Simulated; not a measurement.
A crystal relaxed with r2SCAN+rVV10 has space group I4/mcm (No. 140) and a = 8.072 Å, c = 6.350 Å.

```csv
atom,site,x,y,z
Al,4b,0.0000,0.5000,0.7500
Tl,4a,0.0000,0.0000,0.7500
Xx,8h,0.1593,0.6593,0.5000
```

r2SCAN gives an indirect gap of 0.84 eV, from Γ–Z (0.85 of the way from Γ) to M; the least direct gap is 0.87 eV at M. HSE06 gives an indirect gap of 0.99 eV, from Γ–Z (0.85 of the way from Γ) to M; the least direct gap is 1.02 eV at M. PBE gives an indirect gap of 0.49 eV, from Γ–Z (0.82 of the way from Γ) to M; the least direct gap is 0.52 eV at M. Meshes: r2SCAN 6×6×6, HSE06 4×4×4, PBE 6×6×6. r2SCAN's ε∞ is 7.4 along x and y, 8.0 along z.

Task: Which element is Xx?
A. O
B. S
C. Te
D. Se

Result: D. Xx is Se: AlTlSe2 (started from an entry of an open crystallographic database). Al has 4 Se at 2.41 Å; Tl has 2 Tl at 3.18 Å and 8 Se at 3.43 Å; Se has 2 Al at 2.41 Å and 4 Tl at 3.43 Å.

Calculated for a static, non-magnetic cell.

Spin-orbit coupling is left out; in compounds of Pb, Bi, Tl or Hg it can lower a gap by up to about 1 eV, split its edges or invert the bands.

Where an edge lies off the special points, it is a point of the mesh or the k point where a search put PBE's edge or least direct gap, reused for the other functionals, whose own edges may lie a little apart; PBE's own value is read along its path and can be a few hundredths of an eV high.

The meshes of the hybrids are coarse, so their gaps aren't converged to the digits shown.

For a response run the program warns that the ground state's bands aren't all converged, so ε∞ carries an extra error.

Cost: 7 timed runs behind this (inputs of 8 atoms) took 12 s to 2.3 min of wall time each (median 81 s), on 2 threads of AMD EPYC 7R13 (Zen 3), plus one NVIDIA H100 GPU for 3 of the runs. For example: PBE band structure, 12 s on 2 threads; r2SCAN single point, 16 s on 2 threads; r2SCAN+rVV10 relaxation, 81 s on 2 threads; HSE06 single point, 1.9 min on one NVIDIA H100 GPU, with 2 threads. Each time covers all that its run computed. The hosts were shared, so the times are rough. The program was a development build.
